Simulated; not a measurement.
CrAgO2: the effect of functional

CrAgO2:

```
CELL_PARAMETERS angstrom
1.50238 0.86740 6.21086
-1.50238 0.86740 6.21086
0.00000 -1.73480 6.21086
ATOMIC_POSITIONS crystal
Ag 0.00000 0.00000 0.00000
Cr 0.50000 0.50000 0.50000
O 0.88810 0.88810 0.88810
O 0.11190 0.11190 0.11190
```

The cell isn't the ideal one: volume scaled by 1.02.

Alike in all runs:

* Program: an electronic-structure code
* Task: single point
* Potentials or basis: built-in PAW
* k mesh: 10 × 10 × 10
* Occupations: fermi-dirac, width 0.05 eV
* Spin: collinear spin, ferromagnetic start
* Starting moments: [0.0, 3.0, 0.0, 0.0] μB

```csv
functional,cutoff,gap on the mesh (eV),pressure (GPa),largest force (eV/Å)
LDA,420 eV (not typed: the program's choice for these potentials),0.34,-12.6,0.84
PBEsol,420 eV (not typed: the program's choice for these potentials),?,?,?
r2SCAN,500 eV (not typed: the program's choice for these potentials),1.43,-3.1,0.65
```

Task: What does the run with functional PBEsol give?

Result: gap on the mesh 0.50 eV; pressure -6.5 GPa; largest force 0.74 eV/Å.

Caveats: a cell with one magnetic atom can't hold antiferromagnetic order, which such compounds often take; the PAW data sets come from PBE, with cores solved anew for the run's functional, which leaves a small shift of forces and pressure; the magnetic or orbital state may not be the lowest (some runs).

A k mesh can miss the band edges.

Wall time of the runs with 4 atoms in the input: LDA single point, 9.9 s; PBEsol single point, 10 s; r2SCAN single point, 18 s. They ran on 2 threads of AMD EPYC 7R43 (Zen 3). Launch command: `dft run input.yaml --threads 2 --pin off --max-ram 5632MiB --backend cpu --events-out ev --progress --plain --runs-dir out`. Each time covers all that its run computed. The hosts were shared, so the times are rough. The program was a development build.
